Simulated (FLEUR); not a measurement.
An input for FLEUR MaX-R8.1 (later development tree) (TiNi):

File inp.xml:

```xml
<?xml version="1.0" encoding="UTF-8" standalone="no"?>
<fleurInput fleurInputVersion="0.39">
   <comment>
      TiNi                                                                                                
   </comment>
   <calculationSetup>
      <cutoffs Kmax="5.0" Gmax="25.0" GmaxXC="25.0" numbands="0"/>
      <scfLoop itmax="50" minDistance="0.000001" maxIterBroyd="50" imix="Broyden1" alpha="0.1" precondParam="0.0" spinf="2.0" sdNocoIR="T"/>
      <coreElectrons ctail="T" frcor="F" kcrel="0" coretail_lmax="0"/>
      <xcFunctional name="pbe" relativisticCorrections="F"/>
      <magnetism jspins="2"/>
      <soc l_soc="F" theta="0.0" phi="0.0" spav="F"/>
      <expertModes spex="0" secvar="F"/>
      <geometryOptimization l_f="F" forcealpha="1.0" forcemix="BFGS" epsdisp="0.00001" epsforce="0.00001"/>
      <ldaU l_linMix="F" mixParam="0.05" spinf="1.0"/>
   </calculationSetup>
   <cell>
      <bzIntegration valenceElectrons="30.0" mode="hist" fermiSmearingEnergy="0.00367493">
         <kPointListSelection listName="default-1"/>
         <!-- k-points included here -->
         <xi:include xmlns:xi="http://www.w3.org/2001/XInclude" href="kpts.xml"> </xi:include>
      </bzIntegration>
      <!-- symmetry operations included here -->
      <xi:include xmlns:xi="http://www.w3.org/2001/XInclude" href="sym.xml"> </xi:include>
      <bulkLattice scale="1.0">
         <bravaisMatrix>
            <row-1>    5.6466266278934194     0.0000000000000000     0.0000000000000000</row-1>
            <row-2>    0.0000000000000000     5.6466266278934194     0.0000000000000000</row-2>
            <row-3>    0.0000000000000000     0.0000000000000000     5.6466266278934194</row-3>
         </bravaisMatrix>
      </bulkLattice>
   </cell>
   <atomSpecies>
      <species name="Nickel (Ni1.000" element="Ni" atomicNumber="28">
         <mtSphere radius="2.26" gridPoints="747" logIncrement="0.016"/>
         <atomicCutoffs lmax="11" lnonsphr="8"/>
         <electronConfig flipSpins="F">
            <coreConfig>(1s1/2) (2s1/2) (2p1/2) (2p3/2)</coreConfig>
            <valenceConfig>(3s1/2) (3p1/2) (3p3/2) (4s1/2) (3d3/2) (3d5/2)</valenceConfig>
            <stateOccupation state="(3d3/2)" spinUp="1.6" spinDown="1.6"/>
            <stateOccupation state="(3d5/2)" spinUp="2.9" spinDown="1.9"/>
         </electronConfig>
         <energyParameters s="4" p="4" d="3" f="4"/>
         <ldaU l="2" U="5" J="0.0" l_amf="F"/>
         <lo type="SCLO" l="0" n="3" eDeriv="0"/>
         <lo type="SCLO" l="1" n="3" eDeriv="0"/>
         <lo type="SCLO" l="1" n="3" eDeriv="1"/>
         <lo type="SCLO" l="3" n="4" eDeriv="2"/>
      </species>
      <species name="Titanium (-1.001" element="Ti" atomicNumber="22">
         <mtSphere radius="2.26" gridPoints="747" logIncrement="0.016"/>
         <atomicCutoffs lmax="11" lnonsphr="8"/>
         <electronConfig flipSpins="F">
            <coreConfig>(1s1/2) (2s1/2) (2p1/2) (2p3/2)</coreConfig>
            <valenceConfig>(3s1/2) (3p1/2) (3p3/2) (4s1/2) (3d3/2) (3d5/2)</valenceConfig>
            <stateOccupation state="(3d3/2)" spinUp="0.4" spinDown="0.4"/>
            <stateOccupation state="(3d5/2)" spinUp="0.0995" spinDown="1.1005"/>
         </electronConfig>
         <energyParameters s="4" p="4" d="3" f="4"/>
         <ldaU l="2" U="5.3" J="0.0" l_amf="F"/>
         <lo type="SCLO" l="0" n="3" eDeriv="0"/>
         <lo type="SCLO" l="1" n="3" eDeriv="0"/>
         <lo type="SCLO" l="1" n="3" eDeriv="1"/>
         <lo type="SCLO" l="3" n="4" eDeriv="2"/>
      </species>
   </atomSpecies>
   <atomGroups>
      <atomGroup species="Nickel (Ni1.000">
         <relPos label="                   1">.0000000000 .0000000000 .0000000000</relPos>
         <force calculate="T" relaxXYZ="TTT"/>
      </atomGroup>
      <atomGroup species="Titanium (-1.001">
         <relPos label="                   2">1.000/2.000 1.000/2.000 1.000/2.000</relPos>
         <force calculate="T" relaxXYZ="TTT"/>
      </atomGroup>
   </atomGroups>
   <output dos="F" band="F" slice="F">
      <checks vchk="F" cdinf="F"/>
      <bandDOS minEnergy="-.5*Htr" maxEnergy="0.5*Htr" sigma="0.015" storeEVData="T"/>
      <vacuumDOS vacdos="F" integ="F" star="F" nstars="0" locx1="0.0" locy1="0.0" locx2="0.0" locy2="0.0" nstm="0" tworkf="0.0"/>
      <unfoldingBand unfoldBand="F" supercellX="1" supercellY="1" supercellZ="1"/>
      <plotting iplot="0" polar="F">
         <plot TwoD="T" vec1="  1.0  0.0  0.0" vec2="  0.0  1.0  0.0" vec3="  0.0  0.0  1.0" zero="  0.0  0.0  0.0" file="plot"/>
      </plotting>
      <chargeDensitySlicing numkpt="0" minEigenval="0.0" maxEigenval="0.0" nnne="0" pallst="F"/>
      <specialOutput eonly="F"/>
      <moessbauerParams electricFieldGradient="T" isomerShift="T" coreHyperfine="T" valenceHyperfine="T"/>
      <magneticCircularDichroism mcd="F" energyLo="-10.0" energyUp="0.0"/>
   </output>
  <!-- We include the file relax.xml here to enable relaxations (see documentation) -->
  <xi:include xmlns:xi="http://www.w3.org/2001/XInclude" href="relax.xml"> <xi:fallback/> </xi:include>
</fleurInput>
```

Contents of crystal.txt:

```
TiNi
&input cartesian=F /
2.9880661300  0.0000000000  0.0000000000
0.0000000000  2.9880661300  0.0000000000
0.0000000000  0.0000000000  2.9880661300
1.8897261246
1.0 1.0 1.0

2
28 0.0000000000  0.0000000000  0.0000000000 : 1.000
22 0.5000000000  0.5000000000  0.5000000000 : -1.001

&kpt div1=9 div2=9 div3=9 gamma=T /
```

Potentials or basis: all-electron, FLAPW.

Command:

```sh
$ inpgen -f crystal.txt -profile precise
$ # inp.xml edited to the form shown
$ fleur_MPI
```

How does this run end?

The run stopped without a result. It printed:

Output:

```text
Welcome to FLEUR        (www.flapw.de)
      MaX-Release 8.1          (www.max-centre.eu)

 ========== k-point set info ==========
 Selected k-point list: default-1
 k-point list type: mesh
 9 x 9 x 9
 Number of k points: 35

 ------------Calculation Setup---------------------------
 Number of MPI-tasks      :            1
 Number of PE/node        :            1
 Number of OMP-threads    :            1
 Most efficient MPI parallelization for:
           1           5           7          35
 Additional eigenvalue parallelization possible
 Number of basis functions:          450
 Approximate size of matrices (H+S) per k-point:         0.003 GB
 --------------------------------------------------------
 no density matrix found ... skipping LDA+U
**************FLEUR-Error*****************
Error message: Broyden 1/2 method not implemented
Error from PE:0/1
*****************************************
 Last known location:
 Last timer:Mixing
 Timerstack:
 Timer:Charge Density Mixing
 Timer:Iteration
 Timer:Total Run
 *****************************************
--------------------------------------------------------------------------
```

Time and hardware: the FLEUR run behind this (2 atoms in its input, one SCF iteration) lasted 7.2 s of wall time on one thread of Intel Xeon 6975P-C (Granite Rapids). Launch command: `inpgen -f crystal.txt -profile precise; fleur_MPI`. The host was shared with other jobs, which can slow a run.
